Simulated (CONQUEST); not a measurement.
Pb:

```xyz
2
Lattice="3.5002 0.0000 0.0000 0.0000 3.5002 0.0000 0.0000 0.0000 4.9500" Properties=species:S:1:pos:R:3 pbc="T T T"
Pb    0.0000    0.0000    0.0000
Pb    1.7501    1.7501    2.4750
```

```yaml
Program: CONQUEST 1.3
Task: single point
Functional: PBE
Potentials_or_basis: PseudoDojo NC PBE, SZ, grid cutoff 120 Ha
k_mesh: 8 × 8 × 6
Occupations: fermi-dirac, width 0.05 eV
Spin: no spin polarisation
```

On this cell: pressure 6.4 GPa; largest force zero by symmetry; band gap on the k mesh none (metal or under the smearing width).

The same run follows on a disturbed copy (atoms of the box moved at random, drawn with an rms of 0.05 Å):

```
Pb
1.0
     3.50021    0.00000    0.00000
     0.00000    3.50021    0.00000
     0.00000    0.00000    4.95004
Pb
2
Cartesian
  0.0194 -0.0318 0.0469
  1.7759 1.7371 2.4381
```

Q: What changes?

A: The energy (extrapolated to zero smearing) moves by +6.7 meV/atom; pressure 6.7 GPa; largest force 0.322 eV/Å; band gap on the k mesh none (metal or under the smearing width).

Forces on the atoms (eV/Å):
```
Pb   0.008  0.022 -0.320
Pb  -0.011 -0.020  0.322
```

Caveats: the atomic basis is small; the basis of atomic orbitals isn't converged, which shifts pressures, moduli and gaps; the box holds several primitive cells, so bands are folded and the points are those of the box's own zone (some runs); the run breaks the cell's symmetry a little (some runs).

Cost: of two timed runs behind this (PBE single point), the shorter took 11 s of wall time and the longer 12 s, on one thread of Intel Xeon Platinum 8375C (Ice Lake). Launch command: `Conquest`. The hosts were shared with other jobs.
